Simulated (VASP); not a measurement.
# MoSe2 (P6_3/mmc) in VASP: settings compared, part 2 of 2

VASP 6.6.1. Earlier steps stand in the parts before.

## (3) Band structure, SCAN

Contents of INCAR:

```
SYSTEM = MoSe2
PREC = Accurate
ENCUT = 520
EDIFF = 1E-6
ISMEAR = -1
SIGMA = 0.05
LREAL = .False.
LASPH = .True.
NELM = 100
ALGO = Normal
ISIF = 2
LWAVE = .False.
LCHARG = .False.
LMAXMIX = 4
METAGGA = SCAN
LMIXTAU = .True.
```

Contents of KPOINTS:

```
regular mesh
0
Gamma
  9 9 2
  0 0 0
```

Contents of POSCAR:

```
MoSe2
1.0
    3.2880000000      0.0000000000      0.0000000000
   -1.6440000000      2.8474915276      0.0000000000
    0.0000000000      0.0000000000     12.9000000000
Mo Se
2 4
Direct
    0.6666666667      0.3333333333      0.7500000000
    0.3333333333      0.6666666667      0.2500000000
    0.6666666667      0.3333333333      0.3750000000
    0.3333333333      0.6666666667      0.8750000000
    0.6666666667      0.3333333333      0.1250000000
    0.3333333333      0.6666666667      0.6250000000
```

Contents of KPOINTS_OPT:

```
path GMKGALHA,LM,KH
20
line-mode
reciprocal
 0.0000000000  0.0000000000  0.0000000000  G
 0.5000000000  0.0000000000  0.0000000000  M

 0.5000000000  0.0000000000  0.0000000000  M
 0.3333333333  0.3333333333  0.0000000000  K

 0.3333333333  0.3333333333  0.0000000000  K
 0.0000000000  0.0000000000  0.0000000000  G

 0.0000000000  0.0000000000  0.0000000000  G
 0.0000000000  0.0000000000  0.5000000000  A

 0.0000000000  0.0000000000  0.5000000000  A
 0.5000000000  0.0000000000  0.5000000000  L

 0.5000000000  0.0000000000  0.5000000000  L
 0.3333333333  0.3333333333  0.5000000000  H

 0.3333333333  0.3333333333  0.5000000000  H
 0.0000000000  0.0000000000  0.5000000000  A

 0.5000000000  0.0000000000  0.5000000000  L
 0.5000000000  0.0000000000  0.0000000000  M

 0.3333333333  0.3333333333  0.0000000000  K
 0.3333333333  0.3333333333  0.5000000000  H
```

Potentials or basis: VASP PAW PBE potentials, release 64 (Mo_sv, Se).

Command:

```console
$ cat potpaw_PBE.64/Mo_sv/POTCAR potpaw_PBE.64/Se/POTCAR > POTCAR
$ mpirun -np 1 vasp_std > vasp.out
```

OUTCAR:

```text
SYSTEM = MoSe2
   PREC = Accurate
   ENCUT = 520
   EDIFF = 1E-6
   ISMEAR = -1
   LREAL = .False.
   LASPH = .True.
   NELM = 100
   ISIF = 2
   METAGGA = SCAN

 ion  position               nearest neighbor table
   1  0.667  0.333  0.750-   4 2.49   6 2.49   4 2.49   6 2.49   4 2.49   6 2.49
   2  0.333  0.667  0.250-   3 2.49   5 2.49   3 2.49   5 2.49   3 2.49   5 2.49
   3  0.667  0.333  0.375-   2 2.49   2 2.49   2 2.49
   4  0.333  0.667  0.875-   1 2.49   1 2.49   1 2.49
   5  0.667  0.333  0.125-   2 2.49   2 2.49   2 2.49
   6  0.333  0.667  0.625-   1 2.49   1 2.49   1 2.49

  LATTYP: Found a hexagonal cell.
 ALAT       =     3.2880000000
 C/A-ratio  =     3.9233576642

  Lattice vectors:

 A1 = (   3.2880000000,   0.0000000000,   0.0000000000)
 A2 = (  -1.6440000000,   2.8474915276,   0.0000000000)
 A3 = (   0.0000000000,   0.0000000000,  12.9000000000)

Analysis of symmetry for initial positions (statically):
=====================================================================
[... 182 lines left out ...]

 val. band max:        6.3865971872   @ k =   0.0000   0.0000   0.0000
 cond. band min:       7.3699099126   @ k =   0.3333   0.3333   0.0000
 fundamental gap:      0.9833127254
 Fermi energy:         6.8218068048

 k-point     1 :       0.0000    0.0000    0.0000
  band No.  band energies     occupation
      1     -56.9871      2.00000
      2     -56.9871      2.00000
      3     -30.3445      2.00000
      4     -30.3445      2.00000
      5     -30.1701      2.00000
      6     -30.1701      2.00000
[... 805 lines left out ...]
     30       8.7874      0.00000
     31       9.3116      0.00000

------------------------ aborting loop because EDIFF is reached ----------------------------------------

  FORCE on cell =-STRESS in cart. coord.  units (eV):
  Direction    XX          YY          ZZ          XY          YZ          ZX
  --------------------------------------------------------------------------------------
  -------------------------------------------------------------------------------------
  Total        2.9914834      2.9914834      6.3728304      0.0000000      0.0000000      0.0000000
  in kB       39.6837973     39.6837973     84.5393659      0.0000000      0.0000000      0.0000000
  external PRESSURE =      54.6356535 kB  Pullay stress =       0.0000000 kB

 VOLUME and BASIS-vectors are now :
 -----------------------------------------------------------------------------
  energy-cutoff  :      520.00
  volume of cell :      120.78
      direct lattice vectors                 reciprocal lattice vectors
     3.288000000  0.000000000  0.000000000     0.304136253  0.175593148  0.000000000
    -1.644000000  2.847491528  0.000000000     0.000000000  0.351186295  0.000000000
     0.000000000  0.000000000 12.900000000     0.000000000  0.000000000  0.077519380

 POSITION                                       TOTAL-FORCE (eV/Angst)
 -----------------------------------------------------------------------------------
      1.64400      0.94916      9.67500        -0.000000     -0.000000      0.000000
     -0.00000      1.89833      3.22500         0.000000      0.000000      0.000000
      1.64400      0.94916      4.83750        -0.000000      0.000000      0.817737
     -0.00000      1.89833     11.28750         0.000000     -0.000000      0.817737
      1.64400      0.94916      1.61250         0.000000     -0.000000     -0.817737
     -0.00000      1.89833      8.06250         0.000000      0.000000     -0.817737
 -----------------------------------------------------------------------------------
    total drift:                               -0.000000      0.000000     -0.000000

  FREE ENERGIE OF THE ION-ELECTRON SYSTEM (eV)
  ---------------------------------------------------
  free  energy   TOTEN  =      -154.1511805988 eV

  energy  without entropy=     -154.1511782106  energy(sigma->0) =     -154.15117940
```

OSZICAR:

```text
N       E                     dE             d eps       ncg     rms          rms(c)
DAV:   1     0.325072033859E+03    0.32507E+03   -0.29799E+04  1680   0.161E+03
DAV:   2    -0.144716723921E+03   -0.46979E+03   -0.45955E+03  1834   0.393E+02
DAV:   3    -0.170700283647E+03   -0.25984E+02   -0.25432E+02  1870   0.782E+01
DAV:   4    -0.171271748696E+03   -0.57147E+00   -0.56988E+00  1848   0.112E+01
DAV:   5    -0.171283462185E+03   -0.11713E-01   -0.11709E-01  1891   0.143E+00    0.324E+01
DAV:   6    -0.162417080565E+03    0.88664E+01   -0.18488E+01  1766   0.304E+01    0.722E+00
DAV:   7    -0.158675800808E+03    0.37413E+01   -0.63748E+00  1662   0.142E+01    0.586E+00
DAV:   8    -0.156722702135E+03    0.19531E+01   -0.17619E+00  1823   0.832E+00    0.211E+00
DAV:   9    -0.154624698656E+03    0.20980E+01   -0.43720E-01  1671   0.532E+00    0.128E+00
DAV:  10    -0.154520696017E+03    0.10400E+00   -0.50531E-01  1544   0.732E+00    0.276E-01
[... 78 further cycles ...]
DAV:   9    -0.138119755942E+05   -0.19430E-06     1227
       N       E                     dE             ncg
DAV:   1     0.236216871517E+05   -0.26016E+05      840
DAV:   2     0.179998902873E+05   -0.56218E+04      921
DAV:   3     0.177146208550E+05   -0.28527E+03      984
DAV:   4     0.177100171833E+05   -0.46037E+01      872
DAV:   5     0.177099078107E+05   -0.10937E+00     1025
DAV:   6     0.177099063308E+05   -0.14799E-02      867
DAV:   7     0.177099062912E+05   -0.39608E-04      946
DAV:   8     0.177099062900E+05   -0.11861E-05      587
DAV:   9     0.177099062899E+05   -0.79832E-07      624
```

stdout:

```text
POSCAR found type information on POSCAR MoSe
 POSCAR found :  2 types and       6 ions
 scaLAPACK will be used
 -----------------------------------------------------------------------------
|                                                                             |
|                                                                             |
|     You enforced a specific xc type in the INCAR file but a different       |
|     I HOPE YOU KNOW WHAT YOU ARE DOING!                                     |
|                                                                             |
 -----------------------------------------------------------------------------

 LDA part: xc-table for (None), standard interpolation
 POSCAR, INCAR and KPOINTS ok, starting setup
 FFT: planning ... GRIDC
 FFT: planning ... GRID_SOFT
 FFT: planning ... GRID
 WAVECAR not read
 entering main loop
 Start KPOINTS_OPT (optional k-point list driver)
k-point batch [1-24\180]
k-point batch [25-48\180]
k-point batch [49-72\180]
k-point batch [73-96\180]
k-point batch [97-120\180]
k-point batch [121-144\180]
k-point batch [145-168\180]
k-point batch [169-180\180]
```

What came out:

```yaml
Free_energy: -154.1512 eV
Pressure: 5.5 GPa
Largest_force: 0.818 eV/Å
Band_gap_on_the_k_mesh: 0.98 eV, indirect (least direct gap 1.49 eV)
Band_gap_along_the_path: 0.98 eV, indirect (least direct gap 1.48 eV)
```

Forces on the atoms (eV/Å):
```
Mo   0.000  0.000  0.000
Mo   0.000  0.000  0.000
Se   0.000  0.000  0.818
Se   0.000  0.000  0.818
Se   0.000  0.000 -0.818
Se   0.000  0.000 -0.818
```

Levels at the corners of the path, in eV from the valence-band top:
```
point  band 23  band 24  band 25  band 26  band 27  band 28  band 29  band 30
    Γ    -1.93    -1.10    -0.95     0.00     2.57     2.57     2.62     2.62
    M    -1.51    -1.40    -1.31    -1.29     1.52     1.57     1.89     2.15
    M    -1.51    -1.40    -1.31    -1.29     1.52     1.57     1.89     2.15
    K    -2.59    -2.59    -0.68    -0.50     0.98     0.98     1.94     2.88
    K    -2.59    -2.59    -0.68    -0.50     0.98     0.98     1.94     2.88
    Γ    -1.93    -1.10    -0.95     0.00     2.57     2.57     2.62     2.62
    Γ    -1.93    -1.10    -0.95     0.00     2.57     2.57     2.62     2.62
    A    -1.95    -1.95    -0.21    -0.21     2.58     2.58     2.58     2.59
    A    -1.95    -1.95    -0.21    -0.21     2.58     2.58     2.58     2.58
    L    -1.41    -1.41    -1.33    -1.33     1.54     1.54     2.03     2.03
    L    -1.41    -1.41    -1.33    -1.33     1.54     1.54     2.03     2.03
    H    -2.74    -2.74    -0.60    -0.60     0.98     0.98     2.40     2.40
    H    -2.74    -2.74    -0.60    -0.60     0.98     0.98     2.40     2.40
    A    -1.95    -1.95    -0.21    -0.21     2.58     2.58     2.58     2.58
    L    -1.41    -1.41    -1.33    -1.33     1.54     1.54     2.03     2.03
    M    -1.51    -1.40    -1.31    -1.29     1.52     1.57     1.89     2.15
    K    -2.59    -2.59    -0.68    -0.50     0.98     0.98     1.94     2.88
    H    -2.74    -2.74    -0.60    -0.60     0.98     0.98     2.40     2.40
```

Caveat: the PAW data sets were made with another functional, which shifts forces and pressure a little; the cell's inner coordinates are idealised or old, which leaves forces on the atoms. SCAN opens gaps a little over a GGA but as a rule still falls short of measured ones.

## (4) Band structure, rSCAN

Contents of INCAR:

```
  ALGO = Normal
  EDIFF = 1E-7
  ENCUT = 520
  ISIF = 2
  ISMEAR = -1
  LASPH = T
  LCHARG = F
  LMAXMIX = 4
  LMIXTAU = T
  LREAL = F
  LWAVE = F
  METAGGA = RSCAN
  NELM = 100
  PREC = Accurate
  SIGMA = 0.05
```

Contents of KPOINTS:

```
k-points
0
Gamma
  9 9 2
```

POSCAR is that of step 3.

Changes to KPOINTS_OPT since step 3:

```diff
@@ -1,3 +1,3 @@
 path GMKGALHA,LM,KH
-20
+15
 line-mode
```

Command:

```console
$ cat potpaw_PBE.64/Mo_sv/POTCAR potpaw_PBE.64/Se/POTCAR > POTCAR
$ mpirun -np 1 vasp_std > vasp.out
```

The run converged. Its results:

```
Free energy             : -180.3625 eV
Pressure                : 6.6 GPa
Largest force           : 0.904 eV/Å
Band gap on the k mesh  : 0.94 eV, indirect (least direct gap 1.46 eV)
Band gap along the path : 0.94 eV, indirect (least direct gap 1.46 eV)
```

Forces on the atoms (eV/Å):
```
Mo   0.000  0.000  0.000
Mo   0.000  0.000  0.000
Se   0.000  0.000  0.904
Se   0.000  0.000  0.904
Se   0.000  0.000 -0.904
Se   0.000  0.000 -0.904
```

Stress tensor (GPa, compression positive):
```
5.14 0.00 0.00
0.00 5.14 0.00
0.00 0.00 9.40
```

Levels at the corners of the path, in eV from the valence-band top:
```csv
point,band 23,band 24,band 25,band 26,band 27,band 28,band 29,band 30
Γ,-1.96,-1.10,-0.99,0.00,2.50,2.50,2.55,2.55
M,-1.55,-1.37,-1.35,-1.26,1.44,1.49,1.83,2.08
M,-1.55,-1.37,-1.35,-1.26,1.44,1.49,1.83,2.08
K,-2.63,-2.63,-0.69,-0.53,0.94,0.94,1.90,2.81
K,-2.63,-2.63,-0.69,-0.53,0.94,0.94,1.90,2.81
Γ,-1.96,-1.10,-0.99,0.00,2.50,2.50,2.55,2.55
Γ,-1.96,-1.10,-0.99,0.00,2.50,2.50,2.55,2.55
A,-1.98,-1.98,-0.22,-0.22,2.52,2.52,2.52,2.52
A,-1.98,-1.98,-0.22,-0.22,2.52,2.52,2.52,2.52
L,-1.45,-1.45,-1.31,-1.31,1.46,1.46,1.97,1.97
L,-1.45,-1.45,-1.31,-1.31,1.46,1.46,1.97,1.97
H,-2.77,-2.77,-0.62,-0.62,0.94,0.94,2.35,2.35
H,-2.77,-2.77,-0.62,-0.62,0.94,0.94,2.35,2.35
A,-1.98,-1.98,-0.22,-0.22,2.52,2.52,2.52,2.52
L,-1.45,-1.45,-1.31,-1.31,1.46,1.46,1.97,1.97
M,-1.55,-1.37,-1.35,-1.26,1.44,1.49,1.83,2.08
K,-2.63,-2.63,-0.69,-0.53,0.94,0.94,1.90,2.81
H,-2.77,-2.77,-0.62,-0.62,0.94,0.94,2.35,2.35
```

Caveat: the PAW data sets were made with another functional, which shifts forces and pressure a little; the cell's inner coordinates are idealised or old, which leaves forces on the atoms.

## (5) Overview

| level | gap on the mesh (eV) | pressure (GPa) | largest force (eV/Å) |
| --- | --- | --- | --- |
| r2SCAN | 0.95 | 7.1 | 0.93 |
| SCAN | 0.98 | 5.5 | 0.82 |
| rSCAN | 0.94 | 6.6 | 0.90 |

Alike in all rows: task band structure; potentials or basis VASP PAW PBE potentials, release 64 (Mo_sv, Se); no spin polarisation; cell as given; k mesh 9 × 9 × 2; cutoff (eV) 520; smearing fermi-dirac 0.05 eV.

On the cell as given the gap runs from 0.94 eV (rSCAN) to 0.98 eV (SCAN). The pressure there spans 5.5 GPa (SCAN) to 7.1 GPa (r2SCAN); a positive pressure means that this level wants a larger cell, a negative one a smaller.

Caveats: the PAW data sets were made with another functional, which shifts forces and pressure a little; the cell's inner coordinates are idealised or old, which leaves forces on the atoms.

Total energies depend on the potentials used, so only differences within one code and one set of settings carry meaning.
